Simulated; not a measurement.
**Competing spin states in CsMnCl₃**

```
Cs Mn Cl
1.0
     3.64500    2.10444    9.16000
    -3.64500    2.10444    9.16000
     0.00000   -4.20888    9.16000
Cs Mn Cl
3 3 9
Cartesian
  0.0000 0.0000 19.7416
  0.0000 0.0000 13.6521
  0.0000 0.0000 7.7411
  0.0000 0.0000 3.1877
  0.0000 0.0000 27.4745
  0.0000 0.0000 24.2951
  0.0000 -2.0278 4.6029
  1.7562 1.0139 4.6029
  -1.7562 1.0139 4.6029
  0.0000 -2.1785 10.7291
  1.8867 1.0893 10.7291
  -1.8867 1.0893 10.7291
  0.0000 2.2417 16.7454
  -1.9413 -1.1208 16.7454
  1.9413 -1.1208 16.7454
```

All energies were calculated with an electronic-structure code (r2SCAN; 500 eV; 4×4×4 Γ-centred mesh; fermi-dirac occupations of width 0.050 eV). The atoms are fixed and numbered as listed; spin is collinear, without spin-orbit coupling.

Different starts of the self-consistent cycle ended in different solutions. Their moments in μB:

```csv
state,Mn4,Mn5,Mn6,other atoms together,size of the net moment a cell
A,4.39,4.43,-4.43,0.23,5.00
B,-4.38,4.43,4.44,0.20,5.00
C,0.00,0.00,0.00,0.00,0.00
D,4.41,-4.42,4.47,0.17,5.00
E,4.42,4.43,4.48,0.60,15.00
```

Site moments are taken in small spheres that don't touch (radius about 0.4 of the atom's shortest bond), so those of the magnetic atoms read low, and they needn't add up to the net moment. State C was run without spin polarisation.

**Question.** Rank the states by energy at zero smearing.

**Answer.** State A (antiparallel, not compensated) comes first by a margin too small to trust; B (antiparallel, not compensated) is level with it, D (antiparallel, not compensated) lies 2.4 meV above it, E (parallel moments) lies 6.0 meV above it, C (without moments) lies 769 meV above it, all counted an atom of the cell. The two lowest differ by only 0.1 meV for each atom with a column above, which mesh or functional could overturn.

**Question.** Which states have a gap on the mesh, and what pressure does each exert on this cell?

**Answer.** A: gap 3.13 eV, -0.2 GPa; B: gap 3.10 eV, -0.2 GPa; C: no gap, -5.3 GPa; D: gap 3.02 eV, -0.2 GPa; E: gap 2.54 eV, 0.0 GPa (positive in compression). Moments take up room: without them the pressure is lower, so that state wants a smaller cell.

**Question.** What does magnetism gain here?

**Answer.** 769 meV an atom of the cell, or 3844 meV for each Mn atom, against state C, which has none. A run without spin would miss this and give wrong energies and forces. That state isn't the paramagnet, which keeps its moments, so this is no ordering energy.

Of 4 runs begun from atoms with typed moments, each in a different pattern, 1 ended in state A: one start isn't enough to call a state the ground state.

The cell is that of a Crystallography Open Database entry, unchanged.

Caveats: only orders that fit this cell and collinear spins were tried, so the true order may need a larger cell or canted moments; atoms and cell are not relaxed, and each state would relax in its own way; semilocal functionals without U often misplace the states of 3d oxides, halides and chalcogenides; the k mesh is coarse, so differences of a few meV are uncertain where a state is a metal; one start a pattern, so a lower state of the same pattern may exist.
